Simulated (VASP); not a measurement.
# Surface energy: which SCF threshold EDIFF (eV) is enough?

VASP 6.6.1, surface energy with RPBE. Wanted: surface energy, atoms not relaxed within 0.02 J/m²; face levels within 0.04 eV.

Each entry is the loosest tested value from which on all tighter ones lie within half of the tolerance of the tightest run of that material's series.

In 6 of the 6 materials the face levels asks for a tighter value than the surface energy, atoms not relaxed.

| Material | Surface energy, atoms not relaxed: SCF threshold EDIFF (eV) | Face levels: SCF threshold EDIFF (eV) |
|---|---|---|
| Pd (slab) | ≤ 0.001 | 0.0001 |
| CoO (slab) | ≤ 0.001 | 1e-5 |
| Nb (slab) | ≤ 0.001 | 0.0001 |
| PbTe (slab) | ≤ 0.001 | 0.0001 |
| Si (slab) | ≤ 0.001 | 1e-5 |
| Ta (slab) | ≤ 0.001 | 1e-5 |

A ≤ means that even the loosest run tried was enough; a > means that the value before the tightest run was still off, so the need isn't settled.

Run times: 6 timed runs behind this (RPBE relaxation; inputs of 6 to 20 atoms) needed 11 to 81 min of wall time each (median 24 min), on 4 to 8 MPI ranks of various AMD EPYC and Intel Xeon processors. The hosts were shared with other jobs, which can slow a run.
